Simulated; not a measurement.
Computed with DFT PBE, scalar-relativistic, plane waves, PAW. Cutoff 420 eV, Γ-centred meshes of about 0.25 Å⁻¹ or finer for metals and 0.3 Å⁻¹ for insulators (2π included), Gaussian smearing. No spin polarisation.

Relaxed structures of ZrC, with energies over the first row. Coordination counts C atoms around Zr (those within 1.25 times the shortest such distance or 1.15 times the sum of covalent radii).

| # | form | sites | V (Å³/atom) | coordination | ΔE (meV/atom) |
| --- | --- | --- | --- | --- | --- |
| 1 | rock salt type, Fm-3m | Zr 4b; C 4a | 13.0 | Zr 6 | 0 |
| 2 | anti-nickel arsenide type, P6_3/mmc | Zr 2c; C 2a | 13.0 | Zr 6 | 168 |

A further structure, relaxed alike:

```cif
data_structure
_symmetry_space_group_name_H-M 'P6_3/mmc'
_symmetry_Int_Tables_number 194
_cell_length_a 3.8907
_cell_length_b 3.8907
_cell_length_c 4.7072
_cell_angle_alpha 90.000
_cell_angle_beta 90.000
_cell_angle_gamma 120.000
_cell_volume 61.71
loop_
_atom_site_label
_atom_site_type_symbol
_atom_site_symmetry_multiplicity
_atom_site_Wyckoff_symbol
_atom_site_fract_x
_atom_site_fract_y
_atom_site_fract_z
_atom_site_occupancy
Zr1 Zr 2 c 0.66667 0.33333 0.75000 1
C1 C 2 d 0.66667 0.33333 0.25000 1
```

Problem. Where does it fall in the ranking, and at what energy?

Solution. It is the highest, 263 meV/atom above row 1, with space group P6_3/mmc (No. 194) and 15.4 Å³/atom. Counting C atoms around Zr, this cell has Zr 5 and row 1 has Zr 6. Around Zr lie 5 C at 2.25–2.35 Å; C is surrounded by 5 Zr at 2.25–2.35 Å.

Trial moments fell under 0.15 μB along the way in Fm-3m and P6_3/mmc; another start might hold them. With atoms moved at random, row 1 came back. Row 2 and the further cell had no clear such test and can be saddle points. Row 1 has the structure into which a cell as deposited in COD relaxes.

Wall-clock times, where recorded: PBE single point (3 runs, 2 to 4 atoms), 1.8 to 6.6 s each on one thread; PBE cell relaxation (5 runs, 2 to 4 atoms), 13 to 28 s each on one thread; PBE phonon run, 6.1 min on 3 threads. They ran on Arm Neoverse V1. Launch command of the longest: `dft run input.yaml --threads 3 --pin off --max-ram 7680MiB --backend cpu --events-out ev --progress --plain --runs-dir out`. Each time covers all that its run computed. The hosts were shared, and the program was a development build.
